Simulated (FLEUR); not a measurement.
# MnSe (Fm-3m) in FLEUR: further runs

One crystal, MnSe, is run at these levels: PBEsol, PBE; tasks: single point.

All numbers are computed with FLEUR MaX-R8.1 (later development tree); they aren't measurements. Logs are shortened: lines on timing, memory, paths and dates and some standing lists are left out, and cuts for length are marked.

### Step 1. The crystal as given

It takes space group Fm-3m (No. 225, cubic). The conventional cell has a = 5.469 Å, b = 5.469 Å, c = 5.469 Å, α = 90.00°, β = 90.00°, γ = 90.00°. Se (site symmetry m-3m) has 6 Mn at 2.73 Å as nearest neighbours. Around Mn (site symmetry m-3m) lie 6 Se at 2.73 Å.

The cell is a database's computed one.

### Step 2. Single point, PBEsol, collinear spin, ferromagnetic start

inp.xml

```xml
<?xml version="1.0" encoding="UTF-8" standalone="no"?>
<fleurInput fleurInputVersion="0.39">
   <comment>
      MnSe                                                                                                
   </comment>
   <calculationSetup>
      <cutoffs Kmax="4.22" Gmax="13.1" GmaxXC="13.1" numbands="0"/>
      <scfLoop itmax="60" minDistance="0.00001" maxIterBroyd="15" imix="Anderson" alpha="0.05" precondParam="0.0" spinf="2.0" sdNocoIR="T"/>
      <coreElectrons ctail="T" frcor="F" kcrel="0" coretail_lmax="0"/>
      <xcFunctional name="PBEs" relativisticCorrections="F"/>
      <magnetism jspins="2"/>
      <soc l_soc="F" theta="0.0" phi="0.0" spav="F"/>
      <expertModes spex="0" secvar="F"/>
      <geometryOptimization l_f="T" forcealpha="1.0" forcemix="BFGS" epsdisp="0.0005" epsforce="0.0002"/>
      <ldaU l_linMix="F" mixParam="0.05" spinf="1.0"/>
   </calculationSetup>
   <cell>
      <bzIntegration valenceElectrons="31.0" mode="hist" fermiSmearingEnergy="0.00183747">
         <kPointListSelection listName="default-1"/>
         <!-- k-points included here -->
         <xi:include xmlns:xi="http://www.w3.org/2001/XInclude" href="kpts.xml"> </xi:include>
      </bzIntegration>
      <!-- symmetry operations included here -->
      <xi:include xmlns:xi="http://www.w3.org/2001/XInclude" href="sym.xml"> </xi:include>
      <bulkLattice scale="1.0">
         <bravaisMatrix>
            <row-1>    0.0000000000000000     5.1670623617688580     5.1670623617688580</row-1>
            <row-2>    5.1670623617688580     0.0000000000000000     5.1670623617688580</row-2>
            <row-3>    5.1670623617688580     5.1670623617688580     0.0000000000000000</row-3>
         </bravaisMatrix>
      </bulkLattice>
   </cell>
   <atomSpecies>
      <species name="Selenium (Se)" element="Se" atomicNumber="34">
         <mtSphere radius="2.32" gridPoints="791" logIncrement="0.016"/>
         <atomicCutoffs lmax="10" lnonsphr="10"/>
         <electronConfig flipSpins="F">
            <coreConfig>(1s1/2) (2s1/2) (2p1/2) (2p3/2) (3s1/2) (3p1/2) (3p3/2)</coreConfig>
            <valenceConfig>(3d3/2) (3d5/2) (4s1/2) (4p1/2) (4p3/2)</valenceConfig>
            <stateOccupation state="(4p1/2)" spinUp="0.666667" spinDown="0.666667"/>
            <stateOccupation state="(4p3/2)" spinUp="1.333333" spinDown="1.333333"/>
         </electronConfig>
         <energyParameters s="4" p="4" d="4" f="4"/>
         <lo type="SCLO" l="2" n="3" eDeriv="0"/>
         <lo type="SCLO" l="0" n="4" eDeriv="2"/>
         <lo type="SCLO" l="1" n="4" eDeriv="2"/>
         <lo type="SCLO" l="3" n="4" eDeriv="2"/>
      </species>
      <species name="Manganese 4.000" element="Mn" atomicNumber="25">
         <mtSphere radius="2.32" gridPoints="791" logIncrement="0.015"/>
         <atomicCutoffs lmax="10" lnonsphr="10"/>
         <electronConfig flipSpins="F">
            <coreConfig>(1s1/2) (2s1/2) (2p1/2) (2p3/2)</coreConfig>
            <valenceConfig>(3s1/2) (3p1/2) (3p3/2) (4s1/2) (3d3/2) (3d5/2)</valenceConfig>
            <stateOccupation state="(3d3/2)" spinUp="1.5" spinDown="0.5"/>
            <stateOccupation state="(3d5/2)" spinUp="3.0" spinDown="0.0"/>
         </electronConfig>
         <energyParameters s="4" p="4" d="3" f="4"/>
         <lo type="SCLO" l="0" n="3" eDeriv="0"/>
         <lo type="SCLO" l="1" n="3" eDeriv="0"/>
         <lo type="SCLO" l="1" n="3" eDeriv="1"/>
         <lo type="SCLO" l="2" n="3" eDeriv="2"/>
         <lo type="SCLO" l="3" n="4" eDeriv="2"/>
      </species>
   </atomSpecies>
   <atomGroups>
      <atomGroup species="Selenium (Se)">
         <relPos label="                   1">1.000/2.000 1.000/2.000 1.000/2.000</relPos>
         <force calculate="T" relaxXYZ="TTT"/>
      </atomGroup>
      <atomGroup species="Manganese 4.000">
         <relPos label="                   2">.0000000000 .0000000000 .0000000000</relPos>
         <force calculate="T" relaxXYZ="TTT"/>
      </atomGroup>
   </atomGroups>
   <output dos="F" band="F" slice="F">
      <checks vchk="F" cdinf="F"/>
      <bandDOS minEnergy="-.5*Htr" maxEnergy="0.5*Htr" sigma="0.015" storeEVData="T"/>
      <vacuumDOS vacdos="F" integ="F" star="F" nstars="0" locx1="0.0" locy1="0.0" locx2="0.0" locy2="0.0" nstm="0" tworkf="0.0"/>
      <unfoldingBand unfoldBand="F" supercellX="1" supercellY="1" supercellZ="1"/>
      <plotting iplot="0" polar="F">
         <plot TwoD="T" vec1="  1.0  0.0  0.0" vec2="  0.0  1.0  0.0" vec3="  0.0  0.0  1.0" zero="  0.0  0.0  0.0" file="plot"/>
      </plotting>
      <chargeDensitySlicing numkpt="0" minEigenval="0.0" maxEigenval="0.0" nnne="0" pallst="F"/>
      <specialOutput eonly="F"/>
      <moessbauerParams electricFieldGradient="T" isomerShift="T" coreHyperfine="T" valenceHyperfine="T"/>
      <magneticCircularDichroism mcd="F" energyLo="-10.0" energyUp="0.0"/>
   </output>
  <!-- We include the file relax.xml here to enable relaxations (see documentation) -->
  <xi:include xmlns:xi="http://www.w3.org/2001/XInclude" href="relax.xml"> <xi:fallback/> </xi:include>
</fleurInput>
```

crystal.txt

```
MnSe
&input cartesian=F /
0.0000000000  2.7342916492  2.7342916492
2.7342916492  0.0000000000  2.7342916492
2.7342916492  2.7342916492  0.0000000000
1.8897261246
1.0 1.0 1.0

2
34 0.5000000000  0.5000000000  0.5000000000
25 0.0000000000  0.0000000000  0.0000000000 : 4.000

&kpt div1=8 div2=8 div3=8 gamma=T /
```

Potentials or basis: all-electron, FLAPW.

Command:

```sh
> inpgen -f crystal.txt -profile fastHighL
> # inp.xml edited to the form shown
> fleur_MPI
```

The log of the run:

```text
Welcome to FLEUR        (www.flapw.de)
      MaX-Release 8.1          (www.max-centre.eu)

 ========== k-point set info ==========
 Selected k-point list: default-1
 k-point list type: mesh
 8 x 8 x 8
 Number of k points: 29

 ------------Calculation Setup---------------------------
 Number of MPI-tasks      :            1
 Number of PE/node        :            1
 Number of OMP-threads    :            1
 Most efficient MPI parallelization for:
           1          29
 Additional eigenvalue parallelization possible
 Number of basis functions:          433
 Approximate size of matrices (H+S) per k-point:         0.003 GB
 --------------------------------------------------------
 Iteration:     1   Distance:       7.96213195 me/bohr^3
 Iteration:     2   Distance:       7.56875531 me/bohr^3
 Iteration:     3   Distance:       2.26198497 me/bohr^3
 Iteration:     4   Distance:       1.34262563 me/bohr^3
 Iteration:     5   Distance:       0.59858545 me/bohr^3
 Iteration:     6   Distance:       0.53357988 me/bohr^3
 Iteration:     7   Distance:       0.34579910 me/bohr^3
 Iteration:     8   Distance:       0.21339817 me/bohr^3
 Iteration:     9   Distance:       0.07346849 me/bohr^3
 Iteration:    10   Distance:       0.02555498 me/bohr^3
 Iteration:    11   Distance:       0.01147962 me/bohr^3
 Iteration:    12   Distance:       0.00371059 me/bohr^3
 Iteration:    13   Distance:       0.00044524 me/bohr^3
 Iteration:    14   Distance:       0.00060538 me/bohr^3
 Iteration:    15   Distance:       0.00009387 me/bohr^3
 Iteration:    16   Distance:       0.00008988 me/bohr^3
 Iteration:    17   Distance:       0.00002816 me/bohr^3
 Iteration:    18   Distance:       0.00000560 me/bohr^3

 ********************************************************************
 Run finished successfully
 Stop message:
   Structural relaxation: Done
 ********************************************************************
```

Wall time 2.1 min (1 thread of Intel Xeon 6975P-C (Granite Rapids), shared host); peak memory 0.08 GiB.

What came out:

```
Free energy                                           : -97584.2893 eV
Band gap on the k mesh                                : none (metal or under the smearing width)
Net moment                                            : 4.69 μB per cell
Site moments                                          : Se +0.10; Mn +4.25 μB
Valence electrons inside the program's atomic spheres : Se 14.29; Mn 13.33 (radii Se 2.32, Mn 2.32 bohr)
```

Levels at points of the mesh, in eV from the Fermi level:
Spin up:
```
           k point  band 15  band 16  band 17  band 18  band 19  band 20  band 21  band 22
(0.00, 0.00, 0.00)    -3.37    -1.52    -1.52    -1.52     0.80     8.15     8.15     8.15
(0.00, 0.00, 0.50)    -3.05    -2.73     0.32     0.32     2.33     4.82     4.82     7.58
(0.00, 0.50, 0.50)    -3.17    -2.94    -2.94    -2.57     0.10     4.89    10.08    10.90
```
Spin down:
| k point | band 11 | band 12 | band 13 | band 14 | band 15 | band 16 |
| --- | --- | --- | --- | --- | --- | --- |
| (0.00, 0.00, 0.00) | -1.32 | -1.32 | -1.32 | 0.23 | 0.23 | 0.23 |
| (0.00, 0.00, 0.50) | -6.11 | -3.01 | -3.01 | 1.01 | 1.01 | 1.16 |
| (0.00, 0.50, 0.50) | -5.31 | -2.94 | -2.94 | -0.73 | 0.64 | 1.22 |

Core levels (eV from the Fermi level):
```tsv
atom	levels
1 Se	1s1/2 -12486.0, 2s1/2 -1600.0, 2p1/2 -1435.2, 2p3/2 -1393.5, 3s1/2 -207.9, 3p1/2 -151.5, 3p3/2 -145.6
2 Mn	1s1/2 -6415.3, 2s1/2 -737.5, 2p1/2 -630.9, 2p3/2 -620.5
```

Caveat: a cell with one magnetic atom can't hold antiferromagnetic order, which such compounds often take; semilocal functionals often make such compounds metallic where correlation or magnetic order opens a gap, which also shifts bond lengths.

### Step 3. Single point, PBEsol, collinear spin, ferromagnetic start (atoms moved at random, drawn with an rms of 0.05 Å)

Changes to inp.xml since step 2:

```diff
@@ -34,4 +34,4 @@
       <species name="Selenium (Se)" element="Se" atomicNumber="34">
-         <mtSphere radius="2.32" gridPoints="791" logIncrement="0.016"/>
-         <atomicCutoffs lmax="10" lnonsphr="10"/>
+         <mtSphere radius="2.32" gridPoints="767" logIncrement="0.016"/>
+         <atomicCutoffs lmax="9" lnonsphr="9"/>
          <electronConfig flipSpins="F">
@@ -49,4 +49,4 @@
       <species name="Manganese 4.000" element="Mn" atomicNumber="25">
-         <mtSphere radius="2.32" gridPoints="791" logIncrement="0.015"/>
-         <atomicCutoffs lmax="10" lnonsphr="10"/>
+         <mtSphere radius="2.32" gridPoints="767" logIncrement="0.016"/>
+         <atomicCutoffs lmax="9" lnonsphr="9"/>
          <electronConfig flipSpins="F">
@@ -67,3 +67,3 @@
       <atomGroup species="Selenium (Se)">
-         <relPos label="                   1">1.000/2.000 1.000/2.000 1.000/2.000</relPos>
+         <relPos label="                   1">.4918390000 .4930540000 -.4794900000</relPos>
          <force calculate="T" relaxXYZ="TTT"/>
@@ -71,3 +71,3 @@
       <atomGroup species="Manganese 4.000">
-         <relPos label="                   2">.0000000000 .0000000000 .0000000000</relPos>
+         <relPos label="                   2">.0010200000 .0131620000 -.0168520000</relPos>
          <force calculate="T" relaxXYZ="TTT"/>
```

Changes to crystal.txt since step 2:

```diff
@@ -9,4 +9,4 @@
 2
-34 0.5000000000  0.5000000000  0.5000000000
-25 0.0000000000  0.0000000000  0.0000000000 : 4.000
+34 0.4918390000  0.4930540000  0.5205100000
+25 0.0010200000  0.0131620000  -0.0168520000 : 4.000
```

Potentials or basis: all-electron, FLAPW.

Command:

```sh
> inpgen -f crystal.txt -profile fastHighL
> # inp.xml edited to the form shown
> fleur_MPI
```

It took 37 min on 1 thread of Intel Xeon 6975P-C (Granite Rapids), shared host; peak memory 0.38 GiB.

It converged, with:

```
Free energy                                           : -97584.2749 eV
Largest force                                         : 0.241 eV/Å
Band gap on the k mesh                                : none (metal or under the smearing width)
Net moment                                            : 4.70 μB per cell
Site moments                                          : Se +0.10; Mn +4.25 μB
Valence electrons inside the program's atomic spheres : Se 14.29; Mn 13.33 (radii Se 2.32, Mn 2.32 bohr)
```

Forces in eV/Å, atoms in the order of the input:
```
Se  -0.092 -0.154  0.161
Mn   0.092  0.154 -0.161
```

Levels at points of the mesh, in eV from the Fermi level:
Spin up:
```tsv
k point	band 14	band 15	band 16	band 17	band 18	band 19	band 20	band 21	band 22	band 23
(0.00, 0.00, 0.00)	-3.41	-3.38	-1.46	-1.44	-1.44	0.80	8.04	8.12	8.15	9.34
(0.00, 0.00, 0.50)	-3.05	-3.05	-2.72	0.33	0.34	2.34	4.83	4.84	7.56	10.99
(0.00, 0.50, 0.00)	-3.05	-3.05	-2.73	0.27	0.31	2.38	4.85	4.87	7.57	10.99
(0.00, 0.50, 0.50)	-3.12	-2.94	-2.93	-2.93	-2.55	0.11	4.86	10.09	10.92	10.97
(0.50, 0.00, 0.00)	-3.05	-3.05	-2.73	0.25	0.30	2.39	4.87	4.87	7.57	10.99
(0.50, 0.00, 0.50)	-3.15	-2.98	-2.93	-2.93	-2.56	0.12	4.87	10.10	10.92	10.95
(0.50, 0.50, 0.00)	-3.16	-2.99	-2.93	-2.93	-2.56	0.12	4.87	10.10	10.92	10.95
(0.50, 0.50, 0.50)	-3.05	-3.05	-2.73	0.25	0.30	2.39	4.87	4.87	7.57	10.99
```
Spin down:
```csv
k point,band 11,band 12,band 13,band 14,band 15,band 16
"(0.00, 0.00, 0.00)",-1.42,-1.40,-1.37,0.24,0.25,0.33
"(0.00, 0.00, 0.50)",-6.10,-3.03,-3.01,1.01,1.01,1.17
"(0.00, 0.50, 0.00)",-6.10,-3.02,-2.98,1.00,1.01,1.16
"(0.00, 0.50, 0.50)",-5.30,-2.96,-2.96,-0.68,0.67,1.22
"(0.50, 0.00, 0.00)",-6.11,-3.01,-2.98,1.00,1.00,1.15
"(0.50, 0.00, 0.50)",-5.30,-2.95,-2.95,-0.69,0.66,1.22
"(0.50, 0.50, 0.00)",-5.30,-2.95,-2.95,-0.69,0.66,1.22
"(0.50, 0.50, 0.50)",-6.11,-3.00,-2.98,1.00,1.00,1.15
```

Core levels (eV from the Fermi level):
| atom | levels |
| --- | --- |
| 1 Se | 1s1/2 -12486.0, 2s1/2 -1600.0, 2p1/2 -1435.2, 2p3/2 -1393.5, 3s1/2 -207.8, 3p1/2 -151.5, 3p3/2 -145.6 |
| 2 Mn | 1s1/2 -6415.3, 2s1/2 -737.5, 2p1/2 -630.9, 2p3/2 -620.5 |

Caveat: a cell with one magnetic atom can't hold antiferromagnetic order, which such compounds often take; semilocal functionals often make such compounds metallic where correlation or magnetic order opens a gap, which also shifts bond lengths.

### Step 4. Single point, PBE, collinear spin, ferromagnetic start

Changes to inp.xml since step 3:

```diff
@@ -9,3 +9,3 @@
       <coreElectrons ctail="T" frcor="F" kcrel="0" coretail_lmax="0"/>
-      <xcFunctional name="PBEs" relativisticCorrections="F"/>
+      <xcFunctional name="pbe" relativisticCorrections="F"/>
       <magnetism jspins="2"/>
@@ -34,4 +34,4 @@
       <species name="Selenium (Se)" element="Se" atomicNumber="34">
-         <mtSphere radius="2.32" gridPoints="767" logIncrement="0.016"/>
-         <atomicCutoffs lmax="9" lnonsphr="9"/>
+         <mtSphere radius="2.32" gridPoints="791" logIncrement="0.016"/>
+         <atomicCutoffs lmax="10" lnonsphr="10"/>
          <electronConfig flipSpins="F">
@@ -48,5 +48,5 @@
       </species>
-      <species name="Manganese 4.000" element="Mn" atomicNumber="25">
-         <mtSphere radius="2.32" gridPoints="767" logIncrement="0.016"/>
-         <atomicCutoffs lmax="9" lnonsphr="9"/>
+      <species name="Manganese 5.500" element="Mn" atomicNumber="25">
+         <mtSphere radius="2.32" gridPoints="791" logIncrement="0.015"/>
+         <atomicCutoffs lmax="10" lnonsphr="10"/>
          <electronConfig flipSpins="F">
@@ -54,3 +54,3 @@
             <valenceConfig>(3s1/2) (3p1/2) (3p3/2) (4s1/2) (3d3/2) (3d5/2)</valenceConfig>
-            <stateOccupation state="(3d3/2)" spinUp="1.5" spinDown="0.5"/>
+            <stateOccupation state="(3d3/2)" spinUp="2.0" spinDown="0.0"/>
             <stateOccupation state="(3d5/2)" spinUp="3.0" spinDown="0.0"/>
@@ -67,7 +67,7 @@
       <atomGroup species="Selenium (Se)">
-         <relPos label="                   1">.4918390000 .4930540000 -.4794900000</relPos>
+         <relPos label="                   1">1.000/2.000 1.000/2.000 1.000/2.000</relPos>
          <force calculate="T" relaxXYZ="TTT"/>
       </atomGroup>
-      <atomGroup species="Manganese 4.000">
-         <relPos label="                   2">.0010200000 .0131620000 -.0168520000</relPos>
+      <atomGroup species="Manganese 5.500">
+         <relPos label="                   2">.0000000000 .0000000000 .0000000000</relPos>
          <force calculate="T" relaxXYZ="TTT"/>
```

Changes to crystal.txt since step 3:

```diff
@@ -9,4 +9,4 @@
 2
-34 0.4918390000  0.4930540000  0.5205100000
-25 0.0010200000  0.0131620000  -0.0168520000 : 4.000
+34 0.5000000000  0.5000000000  0.5000000000
+25 0.0000000000  0.0000000000  0.0000000000 : 5.500
```

Command:

```sh
> inpgen -f crystal.txt -profile fastHighL
> # inp.xml edited to the form shown
> fleur_MPI
```

Run time: 2.4 min. Hardware: 1 thread of Arm Neoverse V2, shared host; peak memory 0.08 GiB.

It converged, with:

- Free energy: -97659.4747 eV
- Band gap on the k mesh: none (metal or under the smearing width)
- Net moment: 4.71 μB per cell
- Site moments: Se +0.10; Mn +4.27 μB
- Valence electrons inside the program's atomic spheres: Se 14.31; Mn 13.33 (radii Se 2.32, Mn 2.32 bohr)

Levels at points of the mesh, in eV from the Fermi level:
Spin up:
```csv
k point,band 14,band 15,band 16,band 17,band 18,band 19,band 20,band 21,band 22,band 23
"(0.00, 0.00, 0.00)",-3.40,-3.40,-1.53,-1.53,-1.53,0.88,8.19,8.19,8.19,9.46
"(0.00, 0.00, 0.50)",-3.10,-3.10,-2.78,0.28,0.28,2.43,4.87,4.87,7.60,11.13
"(0.00, 0.50, 0.50)",-3.23,-3.21,-2.99,-2.99,-2.61,0.15,4.95,10.15,10.95,10.95
```
Spin down:
```tsv
k point	band 11	band 12	band 13	band 14	band 15	band 16
(0.00, 0.00, 0.00)	-1.36	-1.36	-1.36	0.24	0.24	0.24
(0.00, 0.00, 0.50)	-6.11	-3.04	-3.04	1.01	1.01	1.16
(0.00, 0.50, 0.50)	-5.32	-2.97	-2.97	-0.70	0.62	1.23
```

Core levels (eV from the Fermi level):
```
atom                                                                                                 levels
1 Se  1s1/2 -12495.8, 2s1/2 -1601.2, 2p1/2 -1435.9, 2p3/2 -1394.1, 3s1/2 -208.3, 3p1/2 -151.7, 3p3/2 -145.8
2 Mn                                                1s1/2 -6422.2, 2s1/2 -738.3, 2p1/2 -631.3, 2p3/2 -620.9
```

Caveat: a cell with one magnetic atom can't hold antiferromagnetic order, which such compounds often take; semilocal functionals often make such compounds metallic where correlation or magnetic order opens a gap, which also shifts bond lengths. With open d or f shells a metallic result of PBE can be an artefact of self-interaction; +U or a hybrid may open a gap.

### Step 5. Overview

```csv
level,cell,lmax,lnonsphr,gap on the mesh (eV),moment (μB)
PBEsol,as given,"Se 10, Mn 10","Se 10, Mn 10",none,4.69
PBEsol,"atoms moved at random, drawn with an rms of 0.05 Å","Se 9, Mn 9","Se 9, Mn 9",none,4.70
PBE,as given,"Se 10, Mn 10","Se 10, Mn 10",none,4.71
```

Alike in all rows: task single point; potentials or basis all-electron, FLAPW; spin collinear, ferromagnetic start; k mesh 8 × 8 × 8; smearing fermi-dirac 0.05 eV; kmax 4.22 1/bohr.

Caveats: a cell with one magnetic atom can't hold antiferromagnetic order, which such compounds often take; semilocal functionals often make such compounds metallic where correlation or magnetic order opens a gap, which also shifts bond lengths.

Compare energies only between runs with the same functional and basis.
